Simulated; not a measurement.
Input and command of a calculation (plane waves; scalar-relativistic PAW potentials unless the input names others):

```yaml
crystal:
  lattice:
    - [4.1769653562, 0.0, 0.0]
    - [0.0, -4.1769653562, 0.0]
    - [0.0, 0.0, -4.1769653562]
  atoms:
    - { symbol: Li, position: [0.0166240008, 0.4281481333, 0.5049414667] }
    - { symbol: Li, position: [0.525608077, 0.0210627968, 0.5200559436] }
    - { symbol: Li, position: [0.4713786372, 0.5403895044, -0.0582888704] }
    - { symbol: Li, position: [-0.0136107149, 0.0103995655, 0.0332914601] }
basis:
  ecutwfc: 420
kpoints:
  mp_grid: { grid: [0, 8, 8] }
hamiltonian:
  xc: pbe
  dispersion: d3bj
scf:
  occupations: { method: gaussian, width: 0.15 }
  max_iter: 75
output:
  forces: true
  eigenvalues: true
  stress: true
```

```bash
dft run input.yaml --threads 1 --pin off --max-ram 2560MiB --backend cpu --events-out ev --progress --plain --runs-dir out
```

Task: Will this input run?

Result: The program refuses it, because of a mesh with a zero (kpoints.mp_grid.grid: [8, 8, 8] → [0, 8, 8]). With the sound run's settings it is accepted.

Abridged log:
```
Error: invalid value for `kpoints.mp_grid.grid`: each dimension must be in 1..=255
```